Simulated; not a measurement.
## NaGdS2 under changes of volume

One of the cells (23.112 Å³/atom); the others are scaled copies at fixed shape and fractional positions:

```
CELL_PARAMETERS angstrom
2.00690 1.15868 6.62600
-2.00690 1.15868 6.62600
0.00000 -2.31737 6.62600
ATOMIC_POSITIONS crystal
Gd 0.50000 0.50000 0.50000
S 0.75668 0.75668 0.75668
S 0.24332 0.24332 0.24332
Na 0.00000 0.00000 0.00000
```

```yaml
Program: an electronic-structure code
Functional: PBE
Potentials_or_basis: built-in PAW
Cutoff: "420 eV (not typed: the program's choice for these potentials)"
k_mesh: 8 × 8 × 8
Occupations: fermi-dirac, width 0.05 eV
Spin: collinear spin, ferromagnetic start
Starting_moments: "[7.0, 0.0, 0.0, 0.0] μB"
```

| volume (Å³/atom) | energy over the lowest point (meV/atom) | pressure (GPa) | gap on the mesh (eV) | largest force (eV/Å) |
| --- | --- | --- | --- | --- |
| 21.725 | 25.48 | 5.2 | 1.85 | 0.377 |
| 22.187 | 12.94 | 3.6 | 1.85 | 0.241 |
| 22.650 | ? | ? | ? | ? |
| 23.112 | 0.60 | 0.8 | 1.77 | 0.005 |
| 23.574 | 0.00 | -0.4 | 1.72 | 0.115 |
| 24.036 | 2.64 | -1.4 | 1.68 | 0.218 |
| 24.498 | 8.22 | -2.4 | 1.63 | 0.314 |

Q: What does the run at 22.650 Å³/atom give?

A: Energy over the lowest point 4.78 meV/atom; pressure 2.1 GPa; gap on the mesh 1.81 eV; largest force 0.114 eV/Å.

Worked out: A Birch-Murnaghan fit of order 3 (a polynomial in V^(-2/3)) to the other rows has its minimum at 23.42 Å³/atom with B0 = V·E''(V) = 59 GPa and B' = 4.1 at fixed shape and positions, which overstates the stiffness. It gives 4.78 meV/atom at 22.650 Å³/atom, against the run's 4.78, and -dE/dV = 2.1 GPa, against 2.1. A parabola through the other rows of the gap, of slope -1.61 eV per unit of ln V there, gives 1.81 eV, against the run's 1.81.

Energies are extrapolated to zero smearing.

Caveats: spin-orbit coupling is left out, which moves the levels of the heavy elements; a cell with one magnetic atom can't hold antiferromagnetic order, which such compounds often take; without U or exact exchange the f levels are misplaced, which can shift volumes.

A mesh can miss the band edges.

Cost: 7 timed runs behind this (PBE single point; inputs of 4 atoms) took 11 to 16 s of wall time each (median 13 s), on 2 threads of Arm Neoverse V2. Launch command: `dft run input.yaml --threads 2 --pin off --max-ram 5120MiB --backend cpu --events-out ev --progress --plain --runs-dir out`. The hosts were shared with other jobs. The program was a development build.
